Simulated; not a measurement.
# CuRhO2: stress in a strained cell, part 2 of 2

Aim: deform CuRhO2 (equal xx and yy strain of +1 %) and compute stress, forces and field gradients with LAPW, PAW and all-electron datasets made for the crystal.

DFT PBEsol; a database cell (COD). «Crystal datasets» are all-electron PAW datasets made for this crystal.

### 5 Datasets made for this crystal

The input, input.yaml:

```yaml
crystal:
  lattice:
    - [1.5528754119, 0.896553037, 5.72167]
    - [-1.5528754119, 0.896553037, 5.72167]
    - [0.0, -1.7931060741, 5.72167]
  atoms:
    - { symbol: Cu, position: [0.0, 0.0, 0.0] }
    - { symbol: Rh, position: [0.5, 0.5, 0.5] }
    - { symbol: O, position: [0.111, 0.111, 0.111] }
    - { symbol: O, position: [0.889, 0.889, 0.889] }
kpoints:
  mp_grid: { grid: [14, 14, 14] }
scf:
  occupations: { method: fermi_dirac, width: 0.05 }
hamiltonian:
  xc: pbesol
  pseudopotentials: { kind: all_electron, datasets: crystal }
output:
  forces: true
  stress: true
  eigenvalues: true
  efg: { contact_densities: true }
```

Run with:

```bash
dft run input.yaml --threads 1 --pin off --max-ram 4096MiB --backend cpu --events-out ev --progress --plain --runs-dir out
```

The log of the run:

```text
basis.fft_grid_basis auto: the FFT boxes are laid along the combinations [[1, 0, -1], [0, 1, -1], [0, 0, 1]] of the cell's own vectors, 3.106, 3.106 and 5.996 Å long. The dense box has 24×24×45 points. Along the cell's own vectors, as sized, it would have 45×45×45, 3.52 times as many. Of the 12 symmetry operations that the crystal satisfies within crystal.symmetry.tolerance (time reversal apart; of a slab, those that keep its plane) the dense box along the cell's own vectors carries 12, and the one as laid loses 8 of those. basis.fft_grid_basis: typed keeps the cell's own vectors: state it where this run's energies or levels are differenced outside the engine with another run's, or held beside a run that keeps those vectors.
hamiltonian.pseudopotentials.datasets: crystal makes datasets for this crystal and solves the spheres of its atoms anew in each pass: cutoff 520.0 eV, the density's 2080.0 eV; for an error of 0.50 meV an atom under PBE, 2.0 meV for the cell; an energy difference from a run of another recipe may be off by several times the error for the cell, under r2SCAN by more, where some 0.1 meV an atom stays at smaller errors; O in spheres of 0.873 Å, 6 of its electrons in bands; Cu in spheres of 1.027 Å, 11 of its electrons in bands, 8 on its site; Rh in spheres of 1.154 Å, 9 of its electrons in bands, 8 on its site; only band paths and densities of states list, in semicore columns, the levels of the semicore shells that are solved separately: 3s of Cu, 3p of Cu, 4s of Rh, 4p of Rh
band count auto-derived: 21 (N_el = 32.0; filled up to band 16; 20 by the electrons, moments and atoms)
Rh: output.efg is read without spin–orbit coupling, which moves field gradients at and beside such atoms by some per cent and up to a factor of two; PAW files take it under magnetization.noncollinear and magnetization.spin_orbit
Engine: dft
Pseudopotentials: kind: all_electron
Pseudopotential: Cu, paw, valence charge 19, recommended cutoff 520 eV (normal), Koelling and Harmon's equation, gaussian nucleus
Pseudopotential: Rh, paw, valence charge 17, recommended cutoff 520 eV (normal), Koelling and Harmon's equation, gaussian nucleus
Pseudopotential: O, paw, valence charge 6, recommended cutoff 520 eV (normal), Koelling and Harmon's equation, gaussian nucleus
Functional definition: PBEsol
  exchange = pbesol_x
  correlation = pbesol_c
Crystal: 4 atoms, lattice volume = 47.795 Å³
Basis set: ecut = 520 eV, 1275 PW (Γ), FFT grids on a1−a3, a2−a3, a3, exchange–correlation on 48×48×90 points (8 copies of the dense FFT grid, shifted against one another)
Bands: 21, of which v1, the nominal top of the filled ones, is band 16 counted from 1 (15 counted from 0)
Symmetry: 12 space group operations
Space group: R-3m (ITA 166), of the structure as read, at distance tolerance 3.6e-5 Å
k-points: 288 of 2744
Non-local potential: Cu, projectors of the file, l = 0: 1, l = 1: 1, l = 2: 2
Non-local potential: Rh, projectors of the file, l = 0: 1, l = 1: 1, l = 2: 2
Non-local potential: O, projectors of the file, l = 0: 1, l = 1: 2
PAW form: soft (Blöchl's): semilocal exchange-correlation on the pseudo side does not see the compensation charge
PAW one-centre angular grid: Cu, 590 points (default); XC on its mesh's 1829 points in the sphere
PAW one-centre angular grid: Rh, 590 points (default); XC on its mesh's 1821 points in the sphere
PAW one-centre angular grid: O, 110 points (default); XC on its mesh's 1899 points in the sphere
Initial density: superposition of atomic densities (neutral atoms: chi_scale 0, normalization atom)
Initial wavefunctions: pseudopotential atomic-orbital guess
Functional: x = pbesol(κ = 0.804, μ = 0.12345679012345678), c = pbesol(β = 0.046)
iter 1 solved again at ethr=6.42e-2 eV; its pass at ethr=1.00e-1 eV (dr2=2.05e1 eV) is discarded
SCF iter   1: F=—  HF=-179206.032006 eV  |F-HF|=—  |Δ(HF+E_count)|=         —  Δρ=2.31e-1  dr2=2.18e1  ethr=6.42e-2  ⟨swp⟩=2.0  Hψ=31581  notcnv=0
preconditioner: auto → Kerker (q_TF=auto, 2.552 Å⁻¹)  [metal: Δε(μ)=0.037 eV  Ē_g=10.062 eV  σ=0.050 eV  W_gap=0.18  n_scr=16 (ndim 8)  ℏωp=30.4 eV  f_vac=0.000  D(μ)=1.24/eV (n_scr^D=2)]
SCF iter   2: F=—  HF=-179203.651636 eV  |F-HF|=—  |Δ(HF+E_count)|=    2.38e0  Δρ=1.31e-1  dr2=4.44e0  ethr=6.42e-2  ⟨swp⟩=3.1  Hψ=14095  notcnv=0  defer=6
preconditioner: auto → none  [insulator: Δε(μ)=0.465 eV  Ē_g=10.380 eV  σ=0.050 eV  W_gap=0.98  n_scr=16 (ndim 8)  ℏωp=30.4 eV  f_vac=0.000  D(μ)=0.01/eV (n_scr^D=0)  ε∞_Penn≈9.6]
SCF iter   3: F=—  HF=-179202.496389 eV  |F-HF|=—  |Δ(HF+E_count)|=    1.16e0  Δρ=8.41e-2  dr2=3.07e0  ethr=1.39e-2  ⟨swp⟩=3.1  Hψ=15427  notcnv=0  defer=6
SCF iter   4: F=—  HF=-179202.147672 eV  |F-HF|=—  |Δ(HF+E_count)|=   3.49e-1  Δρ=4.01e-2  dr2=5.77e-1  ethr=9.61e-3  ⟨swp⟩=3.2  Hψ=12680  notcnv=0  defer=45
SCF iter   5: F=—  HF=-179202.076003 eV  |F-HF|=—  |Δ(HF+E_count)|=   7.17e-2  Δρ=1.80e-2  dr2=9.51e-2  ethr=1.80e-3  ⟨swp⟩=3.2  Hψ=12824  notcnv=0  defer=19
iter 6 solved again at ethr=2.81e-5 eV; its pass at ethr=2.97e-4 eV (dr2=9.00e-3 eV) is discarded
SCF iter   6: F=—  HF=-179202.052639 eV  |F-HF|=—  |Δ(HF+E_count)|=   2.34e-2  Δρ=5.12e-3  dr2=8.74e-3  ethr=2.81e-5  ⟨swp⟩=2.2  Hψ=25680  notcnv=0  defer=41
SCF iter   7: F=—  HF=-179202.050931 eV  |F-HF|=—  |Δ(HF+E_count)|=   1.71e-3  Δρ=1.92e-3  dr2=1.14e-3  ethr=2.73e-5  ⟨swp⟩=3.4  Hψ=13195  notcnv=0  defer=50
SCF iter   8: F=—  HF=-179202.051946 eV  |F-HF|=—  |Δ(HF+E_count)|=   1.02e-3  Δρ=6.24e-4  dr2=1.78e-4  ethr=3.57e-6  ⟨swp⟩=2.1  Hψ=12882  notcnv=0  defer=28
SCF iter   9: F=—  HF=-179202.051926 eV  |F-HF|=—  |Δ(HF+E_count)|=   2.03e-5  Δρ=2.46e-4  dr2=2.62e-5  ethr=5.55e-7  ⟨swp⟩=2.1  Hψ=10728  notcnv=0  defer=17
SCF iter  10: F=—  HF=-179202.051892 eV  |F-HF|=—  |Δ(HF+E_count)|=   3.38e-5  Δρ=4.36e-5  dr2=9.37e-7  ethr=8.19e-8  ⟨swp⟩=3.1  Hψ=12061  notcnv=0  defer=13
SCF iter  11: F=—  HF=-179202.051892 eV  |F-HF|=—  |Δ(HF+E_count)|=   6.72e-9  Δρ=1.81e-5  dr2=1.91e-7  ethr=2.93e-9  ⟨swp⟩=3.0  Hψ=12440  notcnv=0  defer=6
SCF iter  12: F=-179202.051892 eV  HF=-179202.051892 eV  |F-HF|=4.48e-9  |Δ(HF+E_count)|=   3.12e-8  Δρ=3.12e-6  dr2=5.32e-9  ethr=5.97e-10  ⟨swp⟩=2.0  Hψ=10690  notcnv=0  defer=8
SCF 1 converged in 12 iterations: F = -179202.051890 eV  dr2 = 5.32e-9
  Residual-converged pass: ⟨swp⟩=3.9  Hψ=16000  notcnv=0  max |occ|·‖R‖ = 6.7e-6 eV (tolerance 6.7e-6 eV)  dr2=4.48e-9  dr2_onsite=1.85e-9  max |Δocc| = 3.1e-10
SCF converged after 12 iterations
Free energy (F): -179202.051890 eV
Harris-Foulkes:  -179202.051890 eV  (|F-HF|=4.48e-9)
Internal energy: -179202.051841 eV  (E = F + TS)
E sigma→0 (E₀):  -179202.051866 eV
Entropy (-TS):   -0.000049 eV (-0.012 meV/atom)
Past the cutoff: the bands carry plane waves up to 1.75 times it, of which those up to 1.5 times it add -0.000129 eV an atom, each by itself; the spheres take 0.000114 eV an atom off the energy for waves past 1.75 times it
By the cutoff:   a pressure is off by up to 0.007 GPa (1.2 times the spheres' own share and the shells' term, over an atom's volume, and 0.004 GPa: a bound that held against runs at twice the plane waves)
Past the cutoffs: a stress includes 0.0032 GPa for waves and charges beyond them, in addition to the slope of what the spheres take
In the spheres:  the bands' charges fall short by 4.6e-6 e at most (sound up to 1e-3), those of shells solved beside the bands by 6.8e-7 e (sound up to 5e-4)
Fermi energy:    13.023674 eV
--- Per-component energies (eV) ---
  The terms above E_closure are by the made datasets' own strengths, without shells solved beside the bands.
--- Forces (eV/Å), atoms counted from 1 ---
  atom   1  Cu    -0.00000000     0.00000000    -0.00000000
  atom   2  Rh     0.00000000    -0.00000000     0.00000000
  atom   3  O      0.00000000     0.00000000    -1.08617923
  atom   4  O     -0.00000000    -0.00000000     1.08617923
  max |Σ_I F_I| component: 1.78e-28 eV/Å
--- Stress (GPa, compression-positive) ---
       -2.310103      -0.000000      -0.000000
       -0.000000      -2.310103       0.000000
       -0.000000       0.000000     -10.685349
  P = ⅓ Tr σ = -5.1019 GPa (-51.019 kbar)
  It holds what live shells' own plane waves past their cutoff add
--- PAW observables at the nuclei: V_zz in 10²¹ V/m², potentials from the cell's mean, atoms counted from 1 ---
  atom   1  Cu V_zz =    -2.465684   η = 0.0000   by run symmetry: allowed
            electrostatic potential = -3756.784956 V   contact ρ = 147320.965417 e/Å³
  atom   2  Rh V_zz =    -0.220596   η = 0.0000   by run symmetry: allowed
            electrostatic potential = -7016.077006 V   contact ρ = 788678.746102 e/Å³
  atom   3  O  V_zz =    +0.096587   η = 0.0000   by run symmetry: allowed
            electrostatic potential = -624.028552 V   contact ρ = 2144.069297 e/Å³
  atom   4  O  V_zz =    +0.096587   η = 0.0000   by run symmetry: allowed
            electrostatic potential = -624.028552 V   contact ρ = 2144.069297 e/Å³
--- Band table (eV; the first three rows and the last of 288) ---
  k-point 0: bands = ["-7.5311", "-5.9407", "4.4972", "5.5622", "5.5622", "8.5094", "9.1180", "9.4746", "9.4746", "10.6257", "10.6257", "10.7967", "10.7967", "11.0868", "11.0868", "12.0785", "14.3633", "15.7447", "15.7447"]
  k-point 1: bands = ["-7.4818", "-5.9652", "4.5689", "5.5392", "5.6140", "8.5816", "8.8916", "9.2897", "9.4640", "10.6613", "10.6848", "10.7940", "10.8058", "11.1712", "11.2345", "12.0898", "14.4308", "15.5633", "15.6951"]
  k-point 2: bands = ["-7.3420", "-6.0331", "4.7747", "5.5015", "5.7594", "8.1900", "8.8419", "8.9245", "9.5946", "10.6668", "10.7617", "10.7752", "10.8364", "11.3556", "11.5728", "12.1246", "14.5641", "15.1897", "15.5670"]
  k-point 287: bands = ["-7.4322", "-6.0929", "5.3912", "5.6116", "5.6116", "6.9270", "9.0485", "9.0485", "9.2451", "10.7160", "10.7160", "10.9160", "10.9160", "11.4268", "11.4268", "12.6339", "15.2875", "15.5308", "15.5308"]
```

It took 93 s on 1 thread of Intel Xeon Platinum 8488C (Sapphire Rapids), shared host; peak memory 2.2 GiB.

Read from it: pressure -5.10 GPa; gap on the k mesh 0.66 eV; largest force 1.086 eV/Å; Vzz Cu1 -2.47 (η = 0.00), Rh2 -0.22 (η = 0.00), O3 0.10 (η = 0.00) (10²¹ V/m²).

### 6 Stress and forces compared

Stress (GPa, compression positive):

```csv
method,xx,yy,zz,yz,xz,xy
LAPW,-2.31,-2.31,-10.69,0.00,0.00,0.00
PAW,-2.33,-2.33,-10.67,0.00,0.00,0.00
crystal datasets,-2.31,-2.31,-10.69,0.00,0.00,0.00
```

Forces (eV/Å):

```csv
atom,LAPW x,LAPW y,LAPW z,PAW x,PAW y,PAW z,crystal datasets x,crystal datasets y,crystal datasets z
Cu1,0.000,0.000,0.000,0.000,0.000,0.000,0.000,0.000,0.000
Rh2,0.000,0.000,0.000,0.000,0.000,0.000,0.000,0.000,0.000
O3,0.000,0.000,-1.086,0.000,0.000,-1.088,0.000,0.000,-1.086
O4,0.000,0.000,1.086,0.000,0.000,1.088,0.000,0.000,1.086
```

| method | pressure (GPa) | gap on the k mesh (eV) | largest force (eV/Å) | Vzz Cu1 (10²¹ V/m²) | Vzz Rh2 (10²¹ V/m²) | Vzz O3 (10²¹ V/m²) | SCF cycles, by the record's count |
| --- | --- | --- | --- | --- | --- | --- | --- |
| LAPW | -5.10 | 0.66 | 1.086 | – | – | – | 12 |
| PAW | -5.11 | 0.66 | 1.088 | -2.63 | -0.53 | 0.12 | 8 |
| crystal datasets | -5.10 | 0.66 | 1.086 | -2.47 | -0.22 | 0.10 | 12 |

### 7 Summary of results

What follows sums up all 2 parts.

| quantity | value |
| --- | --- |
| pressure | LAPW -5.10, PAW -5.11, crystal datasets -5.10 GPa |
| largest shear or deviatoric stress (LAPW) | 5.58 GPa |

In words: The largest part of the stress beyond the pressure is 5.58 GPa in size, in the zz component; the atoms are carried along and not relaxed. No run of the undeformed cell stands beside it, so pressure and stress hold what the given cell had before the change, as far as its symmetry allows. PAW: stress within 0.03 GPa of LAPW, forces within 2 meV/Å. Crystal datasets: stress within 0.01 GPa of LAPW, forces within 1 meV/Å.
